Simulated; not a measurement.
# Cu on a Si site in ZrSiO4

Computed with DFT PBE, scalar-relativistic, plane waves, PAW. Settings: 420 eV cutoff, 2×2×2 k-mesh, shifted by half a step, Gaussian smearing of 0.01 eV, collinear spin.

Host crystal, relaxed:

```xyz
12
Lattice="-3.3388 3.3388 3.0117 3.3388 -3.3388 3.0117 3.3388 3.3388 -3.0117" Properties=species:S:1:pos:R:3 pbc="T T T"
Zr    0.0000    0.0000    0.0000
Zr    0.0000    3.3388    1.5059
Si    0.0000    0.0000    3.0117
Si    3.3388    0.0000    1.5059
O     3.3388    2.1117   -1.0862
O     4.5658    0.0000    0.4196
O     2.1117    0.0000    0.4196
O     0.0000    1.2271    1.9255
O     2.1117    3.3388    1.0862
O     3.3388    1.2271    2.5921
O     3.3388   -1.2271    2.5921
O     1.2271    0.0000    4.0980
```

Supercell of 48 atoms, rows in host cell vectors: 0 -1 1; 1 0 -1; 1 2 1. Atoms relax at the host's cell, keeping the symmetry that the supercell leaves at the site. The cell is small, so energies carry finite-size errors of tenths of an eV. The host's Kohn–Sham gap is 4.59 eV.

Defect: Cu on a Si site, charge -1.

Command:

```bash
dft run input.yaml --threads 4 --pin off --max-ram 10240MiB --backend cpu --events-out ev --progress --plain --runs-dir out
```

The input:

```yaml
crystal:
  lattice:
    - [0.0, 6.6775196699, -6.0234745525]
    - [-6.6775196699, 0.0, 6.0234745525]
    - [6.6775196699, 0.0, 6.0234745525]
  atoms:
    - { symbol: Zr, position: [0.0, 0.503057684, 0.503057684] }
    - { symbol: Zr, position: [0.5, 0.25, 0.75] }
    - { symbol: Zr, position: [0.0, -0.003057684, -0.003057684] }
    - { symbol: Zr, position: [0.5, 0.75, 0.25] }
    - { symbol: Zr, position: [0.5041116536, 0.374538794, 0.374538794] }
    - { symbol: Zr, position: [0.0, 0.125461206, 0.6295728596] }
    - { symbol: Zr, position: [0.4958883464, 0.8704271404, 0.8704271404] }
    - { symbol: Zr, position: [0.0, 0.6295728596, 0.125461206] }
    - { symbol: Cu, position: [0.0, 0.25, 0.25], spin: 2.0 }
    - { symbol: Si, position: [0.5, 0.0, 0.5] }
    - { symbol: Si, position: [0.0, 0.75, 0.75] }
    - { symbol: Si, position: [0.5, 0.5, 0.0] }
    - { symbol: Si, position: [0.0, 0.87895625, 0.3748384647] }
    - { symbol: Si, position: [0.4958822147, 0.62104375, 0.62104375] }
    - { symbol: Si, position: [0.0, 0.3748384647, 0.87895625] }
    - { symbol: Si, position: [0.5041177853, 0.1251615353, 0.1251615353] }
    - { symbol: O, position: [0.3165868865, 0.8204979751, 0.3162043537] }
    - { symbol: O, position: [0.8163427666, 0.5689493975, 0.5689493975] }
    - { symbol: O, position: [0.3165868865, 0.3162043537, 0.8204979751] }
    - { symbol: O, position: [0.807431831, 0.0493338316, 0.0493338316] }
    - { symbol: O, position: [0.0, 0.6979857399, 0.3804705933] }
    - { symbol: O, position: [0.4945177453, 0.4386752184, 0.6224268674] }
    - { symbol: O, position: [0.0, 0.1924071188, 0.8772499053] }
    - { symbol: O, position: [0.5054822547, 0.9441574731, 0.1279091221] }
    - { symbol: O, position: [0.0, 0.8772499053, 0.1924071188] }
    - { symbol: O, position: [0.4945177453, 0.6224268674, 0.4386752184] }
    - { symbol: O, position: [0.0, 0.3804705933, 0.6979857399] }
    - { symbol: O, position: [0.5054822547, 0.1279091221, 0.9441574731] }
    - { symbol: O, position: [0.192568169, 0.2419020006, 0.2419020006] }
    - { symbol: O, position: [0.6834131135, -0.0003825328, 0.5039110886] }
    - { symbol: O, position: [0.1836572334, 0.7526066309, 0.7526066309] }
    - { symbol: O, position: [0.6834131135, 0.5039110886, -0.0003825328] }
    - { symbol: O, position: [0.5042936215, 0.1837956463, 0.5003825328] }
    - { symbol: O, position: [0.0, 0.9310506025, 0.7473933691] }
    - { symbol: O, position: [0.4957063785, 0.6795020249, 0.9960889114] }
    - { symbol: O, position: [0.0, 0.4506661684, 0.2580979994] }
    - { symbol: O, position: [0.183751649, 0.0613247816, 0.5558425269] }
    - { symbol: O, position: [0.6824848534, 0.8020142601, 0.8020142601] }
    - { symbol: O, position: [0.183751649, 0.5558425269, 0.0613247816] }
    - { symbol: O, position: [0.6848427865, 0.3075928812, 0.3075928812] }
    - { symbol: O, position: [0.816248351, 0.8775731326, 0.3720908779] }
    - { symbol: O, position: [0.3151572135, 0.6227500947, 0.6227500947] }
    - { symbol: O, position: [0.816248351, 0.3720908779, 0.8775731326] }
    - { symbol: O, position: [0.3175151466, 0.1195294067, 0.1195294067] }
    - { symbol: O, position: [0.0, 0.2580979994, 0.4506661684] }
    - { symbol: O, position: [0.4957063785, 0.9960889114, 0.6795020249] }
    - { symbol: O, position: [1.0, 0.7473933691, 0.9310506025] }
    - { symbol: O, position: [0.5042936215, 0.5003825328, 0.1837956463] }
  host:
    lattice:
      - [-3.338759835, 3.338759835, 3.0117372763]
      - [3.338759835, -3.338759835, 3.0117372763]
      - [3.338759835, 3.338759835, -3.0117372763]
    atoms:
      - { symbol: Zr, position: [0.0, 0.0, 0.0] }
      - { symbol: Zr, position: [0.75, 0.25, 0.5] }
      - { symbol: Si, position: [0.5, 0.5, 0.0] }
      - { symbol: Si, position: [0.25, 0.75, 0.5] }
      - { symbol: O, position: [0.1359051513, 0.3196650482, 0.8162401031] }
      - { symbol: O, position: [0.0696650482, 0.753424945, 0.6837598969] }
      - { symbol: O, position: [0.0696650482, 0.3859051513, 0.3162401031] }
      - { symbol: O, position: [0.503424945, 0.3196650482, 0.1837598969] }
      - { symbol: O, position: [0.6803349518, 0.496575055, 0.8162401031] }
      - { symbol: O, position: [0.6140948487, 0.9303349518, 0.6837598969] }
      - { symbol: O, position: [0.246575055, 0.9303349518, 0.3162401031] }
      - { symbol: O, position: [0.6803349518, 0.8640948487, 0.1837598969] }
total_charge: -1
basis:
  ecutwfc: 420
  xc_grid: 2
kpoints:
  mp_grid: { grid: [2, 2, 2], shift: [0.5, 0.5, 0.5] }
hamiltonian:
  xc: pbe
scf:
  occupations: { method: gaussian, width: 0.01 }
output:
  forces: true
  stress: false
  eigenvalues: true
  populations: true
  charged_corrections:
    defect_position: [0.0, 0.25, 0.25]
    epsilon: [[13.9347, 0.0, 0.0], [0.0, 13.9347, 0.0], [0.0, 0.0, 12.8306]]
magnetization:
  spin_polarized: true
relax:
  adjacent_minimum: "off"
  f_tol: 0.025
  max_steps: 45
```

From the output:

```
Warning: RAYON_NUM_THREADS=4 ignored (pool sized by the plan → 4); use --threads N
Crystal: 48 atoms, lattice volume = 537.165 Å³
Basis set: ecut = 420 eV, 10469 PW (Γ), exchange–correlation on 128×128×128 points (8 copies of the dense FFT grid, shifted against one another)
Bands: 217, of which v1, the nominal top of the filled ones, is band 168 counted from 1 (167 counted from 0)
Symmetry: 8 space group operations
Space group: I-42m (ITA 121), of the structure as read, at distance tolerance 8.1e-5 Å
k-points: 3 of 8 (time reversal used)
relax step   1: F+E_penalty+E_count = -62756.77217477 eV  Δ(F+E_penalty+E_count) = +0.000e0 eV  max|allowed force component| = 1.194e0 eV/Å  Δτ_max = 0.0000 Å
relax step   2: F+E_penalty+E_count = -62757.00017446 eV  Δ(F+E_penalty+E_count) = -2.280e-1 eV  max|allowed force component| = 3.346e-1 eV/Å  Δτ_max = 0.0521 Å
relax step   3: F+E_penalty+E_count = -62757.03064219 eV  Δ(F+E_penalty+E_count) = -3.047e-2 eV  max|allowed force component| = 9.311e-2 eV/Å  Δτ_max = 0.0220 Å
relax step   4: F+E_penalty+E_count = -62757.03366806 eV  Δ(F+E_penalty+E_count) = -3.026e-3 eV  max|allowed force component| = 1.897e-2 eV/Å  Δτ_max = 0.0073 Å
relax step   5: F+E_penalty+E_count = -62757.03366821 eV  Δ(F+E_penalty+E_count) = -1.487e-7 eV  max|allowed force component| = 1.903e-2 eV/Å  Δτ_max = 0.0000 Å
SCF converged after 4 iterations
Free energy (F): -62757.033668 eV
E sigma→0 (E₀):  -62757.033668 eV
Fermi energy:    8.760037 eV
```

The relaxation gained 0.26 eV in 5 steps. The run took 110 s on 4 threads of Intel(R) Xeon(R) CPU @ 2.60GHz (Ice Lake), with other jobs on the host, peak memory 2.7 GiB.